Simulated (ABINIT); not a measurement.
Runs of ABINIT 10.8.3 (patched build) on CaF2 (Fluorite). Symmetry: Fm-3m, No. 225, cubic system. Conventional cell: a = 5.462 Å, b = 5.462 Å, c = 5.462 Å, α = 90.00°, β = 90.00°, γ = 90.00°. Around Ca (site symmetry m-3m) lie 8 F at 2.37 Å. Around F (site symmetry -43m) lie 4 Ca at 2.37 Å. 

```csv
task,level,potentials or basis,k mesh,cutoff (eV),fine-grid cutoff,mesh quality,gap on the mesh (eV),pressure (GPa)
single point,r2SCAN,JTH PAW PBE v2.0,10 × 10 × 10,762,1360.57 eV,not flagged,7.95,(a)
band structure,PBE,PseudoDojo NC SR PBE v0.4.1 standard,8 × 8 × 8,1143,-,not flagged,7.33,1.9
band structure,PBE,JTH PAW PBE v2.0,8 × 8 × 8,626,1224.51 eV,not flagged,7.29,2.0
band structure,HCTH407,JTH PAW PBE v2.0,8 × 8 × 8,626,1224.51 eV,not flagged,8.11,6.4
band structure,AM05,JTH PAW PBE v2.0,8 × 8 × 8,626,1224.51 eV,not flagged,7.34,-0.7
band structure,WC,JTH PAW PBE v2.0,8 × 8 × 8,626,1224.51 eV,not flagged,7.20,-2.1
band structure,LDA,PseudoDojo NC SR LDA v0.4.1 standard,8 × 8 × 8,1143,-,not flagged,6.95,-6.7
single point,LDA,JTH PAW LDA v2.0,3 × 3 × 3,626,1224.51 eV,coarse,(b),-6.7
single point,LDA,JTH PAW LDA v2.0,6 × 6 × 6,626,1224.51 eV,not flagged,(c),-6.7
single point,PBE,JTH PAW PBE v2.0,10 × 10 × 10,626,1224.51 eV,not flagged,7.29,2.0
```

Alike in all rows: no spin polarisation; cell as given; smearing fermi-dirac 0.05 eV.

Fill in the values left out.

(a) -2.0; (b) 7.07; (c) 6.91.

Caveats: some runs use coarse meshes; the PAW data sets were made with another functional, which shifts forces and pressure a little (some runs); an odd mesh through Γ misses points on the zone boundary, where band edges often lie (some runs).

Run times: 10 timed runs behind this (inputs of 3 atoms) needed 3.1 s to 3.6 min of wall time each (median 77 s), on one thread of Arm Neoverse V1 or Arm Neoverse V2. For example: LDA single point (2 runs), 3.1 to 11 s each; PBE single point, 35 s; HCTH407 band structure, 70 s; WC band structure, 83 s; PBE band structure (2 runs), 89 s to 3.6 min each; LDA band structure, 2.8 min. Launch command: `abinit run.abi > log 2>&1`. This isn't a like-for-like benchmark. The hosts were shared with other jobs.
